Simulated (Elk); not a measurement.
# Cd: responses from an all-electron ground state, part 2 of 2

Aim: an all-electron ground state, then a pass on a fine mesh and the responses that follow from it, each started from the saved state. Runs: reference run (Elk).

Elk 11.2.3, locally patched; DFT PBEsol; atomic units in input and logs. Earlier steps stand in the parts before.

### Step 8. Reference run, loss at finite q, Elk

This is Cd in the fcc structure; at room conditions it is hcp.

The input, elk.in:

```
tasks
  320

xctype
  22

rgkmax
  7.5

gmaxvr
  14.0

lmaxapw
  9

lmaxo
  7

lmaxi
  2

nrmtscf
  1.5

lradstp
  4

nempty
  18

epspot
  1e-06

epsengy
  0.0001

maxscl
  150

swidth
  0.007

lorbcnd
  .true.

nxlo
  3

emaxrf
  1.502

fxctype
  1

gmaxrf
  2.2

sppath
  './'

avec
  0.00000000000 4.19169553091 4.19169553091
  4.19169553091 0.00000000000 4.19169553091
  4.19169553091 4.19169553091 0.00000000000

atoms
  1
  'Cd.in'
  1
  0.000000000000 0.000000000000 0.000000000000   0.000 0.000 0.000

ngridk
  10 10 10

wplot
  150 100 0
  0.007350 1.109830

vecql
  0.3000000000 0.3000000000 0.3000000000
```

The run is started by

```sh
OMP_NUM_THREADS=1 elk
```

The terminal shows:

```text
┌─────────────────────────────────┐
│ Elk code version 11.2.3 started │
└─────────────────────────────────┘

Info(readinput): the functional depends on the density's gradient
 twice the muffin-tin radial points are taken where nrmtscf is not given

┌────────────────────┐
│ Current task : 320 │
└────────────────────┘

Info(tddftlr):
 Dielectric tensor written to EPSILON_TDDFT.OUT
 Inverse written to EPSINV_TDDFT.OUT
 q-vector (lattice coordinates) :
  0.3000000000      0.3000000000      0.3000000000
 q-vector length :   0.3894413169

┌──────────────────┐
│ Elk code stopped │
└──────────────────┘
```

It took 68 s on 1 thread of Arm Neoverse V2, shared host; peak memory 0.04 GiB.

Loss function at q = 0.736 1/Å (random-phase approximation with local fields):

```json
{"E (eV)": "0.4", "−Im 1/ε": "0.002"}
{"E (eV)": "1.6", "−Im 1/ε": "0.030"}
{"E (eV)": "3.0", "−Im 1/ε": "0.041"}
{"E (eV)": "4.2", "−Im 1/ε": "0.088"}
{"E (eV)": "5.6", "−Im 1/ε": "0.116"}
{"E (eV)": "6.8", "−Im 1/ε": "0.129"}
{"E (eV)": "8.2", "−Im 1/ε": "0.246"}
{"E (eV)": "9.4", "−Im 1/ε": "0.256"}
{"E (eV)": "10.6", "−Im 1/ε": "0.588"}
{"E (eV)": "12.0", "−Im 1/ε": "0.936"}
{"E (eV)": "13.2", "−Im 1/ε": "0.915"}
{"E (eV)": "14.6", "−Im 1/ε": "0.778"}
{"E (eV)": "15.8", "−Im 1/ε": "0.897"}
{"E (eV)": "17.2", "−Im 1/ε": "0.875"}
{"E (eV)": "18.4", "−Im 1/ε": "0.650"}
{"E (eV)": "19.8", "−Im 1/ε": "0.413"}
{"E (eV)": "21.0", "−Im 1/ε": "0.419"}
{"E (eV)": "22.2", "−Im 1/ε": "0.572"}
{"E (eV)": "23.6", "−Im 1/ε": "0.615"}
{"E (eV)": "24.8", "−Im 1/ε": "0.369"}
{"E (eV)": "26.2", "−Im 1/ε": "0.380"}
{"E (eV)": "27.4", "−Im 1/ε": "0.341"}
{"E (eV)": "28.8", "−Im 1/ε": "0.352"}
{"E (eV)": "30.0", "−Im 1/ε": "0.388"}
```

### Step 9. Reference run, Compton profiles, Elk

Edit elk.in of step 8 so:

```diff
@@ -1,3 +1,4 @@
 tasks
-  320
+  1
+  170
 
@@ -28,3 +29,3 @@
 nempty
-  18
+  4
 
@@ -37,6 +38,6 @@
 maxscl
-  150
+  1
 
 swidth
-  0.007
+  0.002
 
@@ -48,10 +49,4 @@
 
-emaxrf
-  1.502
-
-fxctype
-  1
-
-gmaxrf
-  2.2
+hkmax
+  8
 
@@ -73,8 +68 @@
   10 10 10
-
-wplot
-  150 100 0
-  0.007350 1.109830
-
-vecql
-  0.3000000000 0.3000000000 0.3000000000
```

Later starts in the same folder change the input so (the last one is shown):

Edit elk.in of step 9 so:

```diff
@@ -1,4 +1,3 @@
 tasks
-  1
-  170
+  171
 
@@ -38,3 +37,3 @@
 maxscl
-  1
+  150
 
@@ -68 +67,6 @@
   10 10 10
+
+plot1d
+  2 17
+  0.0 0.0 0.0
+  3.0813371560 3.0813371560 3.0813371560
```

The run is started by

```sh
OMP_NUM_THREADS=1 elk
```

The terminal shows:

```text
┌─────────────────────────────────┐
│ Elk code version 11.2.3 started │
└─────────────────────────────────┘

Info(readinput): the functional depends on the density's gradient
 twice the muffin-tin radial points are taken where nrmtscf is not given

┌──────────────────┐
│ Current task : 1 │
└──────────────────┘

Warning(gndstate): core states of species 1 leak from the muffin-tin :   0.2420451553E-03

┌────────────────────┐
│ Current task : 170 │
└────────────────────┘

Info(writeemd): electron momentum density written to EMD.OUT
 for all H+k-vectors up to |H+k| < hkmax

┌──────────────────┐
│ Elk code stopped │
└──────────────────┘
```

INFO.OUT:

```text
┌─────────────────────────┐
│ Elk code version 11.2.3 │
└─────────────────────────┘

All units are atomic (Hartree, Bohr, etc.)

┌──────────────────────────────────────────┐
│ Ground-state run resuming from STATE.OUT │
└──────────────────────────────────────────┘

Lattice vectors :
   0.000000000       4.191695531       4.191695531
   4.191695531       0.000000000       4.191695531
   4.191695531       4.191695531       0.000000000

Reciprocal lattice vectors :
 -0.7494801639      0.7494801639      0.7494801639
  0.7494801639     -0.7494801639      0.7494801639
  0.7494801639      0.7494801639     -0.7494801639

Unit cell volume      :    147.2987917
Brillouin zone volume :    1.683993538

Muffin-tin inner radius fraction :   0.1000000000E-01

Nuclei treated as point charges

Species : 1 (Cd)
 parameters loaded from : Cd.in
 name : cadmium
 nuclear charge    :   -48.00000000
 electronic charge :    48.00000000
 atomic mass :    204912.7176
 muffin-tin radius :    2.600000000
 number of radial points in muffin-tin :    897
 inner part over the whole radius :   0.9874228195E-02
 number on inner part of muffin-tin    :    645
 approximate nuclear radius :   0.8708852602E-04
 number of mesh points to nuclear radius :    335
 atomic positions (lattice), magnetic fields (Cartesian) :
  1 :   0.00000000  0.00000000  0.00000000    0.00000000  0.00000000  0.00000000

Total number of atoms per unit cell :    1
Total muffin-tin volume :    73.62217664
 ratio of muffin-tin to unit cell volume :   0.4998152108

Spin treatment :
 spin-unpolarised

Number of Bravais lattice symmetries :   48
Number of crystal symmetries         :   48
Crystal has inversion symmetry
Real symmetric eigensolver will be used

k-point grid :     10    10    10
k-point offset :    0.000000000       0.000000000       0.000000000
k-point set is reduced with full crystal symmetry group
Total number of k-points :       47

Muffin-tin radius times maximum |G+k| :    7.500000000
 using average radius
Maximum |G+k| for APW functions       :    2.884615385
Maximum (1/2)|G+k|²                   :    4.160502959
Maximum |G| for potential and density :    14.00000000
Constant for pseudocharge density :    9
 order of it for each species :   16
 order of it for pair densities of each species (exact exchange by exxq0 0: 17) :   11
Radial integration step length :    4

G-vector grid sizes :     27    27    27
Number of G-vectors :     6855

Maximum angular momentum used for
 APW functions            :    9
 outer part of muffin-tin :    7
 inner part of muffin-tin :    2

Total nuclear charge    :   -48.00000000
Total core charge       :    30.00000000
Total valence charge    :    18.00000000
Total excess charge     :    0.000000000
Total electronic charge :    48.00000000

Effective Wigner radius, rₛ :   0.9014807263

Number of empty states         :      4
Total number of valence states :     14
Total number of core states    :     30

Conduction state local-orbitals added automatically
Third-order local-orbitals added for an l without core states : F
Total number of local-orbitals :    108

Exchange-correlation functional :     22     0     0
 PBEsol, Phys. Rev. Lett. 100, 136406 (2008)
 gradient requirement :    1
 generalised gradient approximation (GGA)

Smearing type :    3
 Fermi-Dirac
Smearing width :   0.2000000000E-02
Effective electronic temperature (K) :    631.5500496

Mixing type :    3
 Broyden mixing, J. Phys. A: Math. Gen. 17, L317 (1984)

Potential read in from STATE.OUT

┌──────────────────────────────┐
│ Self-consistent loop started │
└──────────────────────────────┘

┌─────────────────┐
│ Loop number : 1 │
└─────────────────┘

Reached self-consistent loops maximum

Energies :
 Fermi                       :     0.22027132655740
 sum of occupied eigenvalues :     -3358.4104013217
 electron kinetic            :      5863.9570423048
 core electron kinetic       :      5678.0311673850
 Coulomb                     :     -11305.260658187
 Coulomb potential           :     -9022.3500681678
 nuclear-nuclear             :     -630.02680782279
 electron-nuclear            :     -12344.833308303
 Hartree                     :      1669.5994579389
 Madelung                    :     -6794.0856241033
 xc potential                :     -200.01737545880
 exchange                    :     -149.21284225260
 correlation                 :     -2.9131773008625
 electron entropic           :    -0.18090992814787E-03
 total energy                :     -5593.4298163457

Density of states at Fermi energy :    13.67382687
 (states/Hartree/unit cell)

Estimated indirect band gap :   0.5215437695E-02
 from k-point 26 to k-point 30
Estimated direct band gap   :   0.8928163717E-02
 at k-point 26

Charges :
 core                        :    30.00000000
 valence                     :    18.00000000
 interstitial                :    1.374848332
 muffin-tins (core leakage)
  species : 1 (Cd)
   atom 1                    :    46.62515167     (  0.2420451553E-03)
 total in muffin-tins        :    46.62515167
 total calculated charge     :    47.99961860
 total charge                :    48.00000000
 error                       :   0.3814047547E-03

┌──────────────────────────────┐
│ Self-consistent loop stopped │
└──────────────────────────────┘

Warning : core states of species 1 leak from the muffin-tin :   0.2420451553E-03
```

It took 29 s on 1 thread of Arm Neoverse V2, shared host; peak memory 0.05 GiB.

Compton profiles of the valence electrons along Cartesian directions, one start of task 171 for each (the time above is their sum). J(p) is Elk's output over the volume of the zone, p in 1/bohr, momenta cut at hkmax = 8:

```tsv
p	J 100	J 110	J 111
0.0	5.513	5.472	5.433
0.2	5.316	5.262	5.265
0.5	4.597	4.656	4.695
0.8	3.737	3.662	3.677
1.0	3.395	3.391	3.377
1.2	3.009	3.018	3.010
1.5	2.530	2.567	2.552
1.8	2.096	2.056	2.084
2.0	1.656	1.629	1.640
2.2	1.247	1.270	1.263
2.5	0.940	0.956	0.936
2.8	0.689	0.686	0.683
3.0	0.487	0.481	0.489
3.2	0.348	0.345	0.348
3.5	0.246	0.245	0.244
3.8	0.170	0.173	0.170
4.0	0.122	0.121	0.122
```

### Step 10. The runs together

| run | mesh | volume (Å³/atom) | gap (eV) | direct gap (eV) |
| --- | --- | --- | --- | --- |
| PBEsol | 20×20×20 | 21.83 | none | – |

### Step 11. Summary of results

The summary covers parts 1 to 2.

| quantity | value |
| --- | --- |
| gap, PBEsol | none |
| strongest local maximum of Im εxx and peak of the loss along x, PBEsol, independent particles | – and 7.6 eV |
| loss peak at q = 0.25 1/Å | 8.2 eV |
| loss peak at q = 0.49 1/Å | 10.4 eV |
| loss peak at q = 0.74 1/Å | 12.6 eV |
| J(0) along 100 | 5.51 |

There is no gap at this level. Spectra are summed at the mesh's points alone, so fine wiggles come from the mesh.
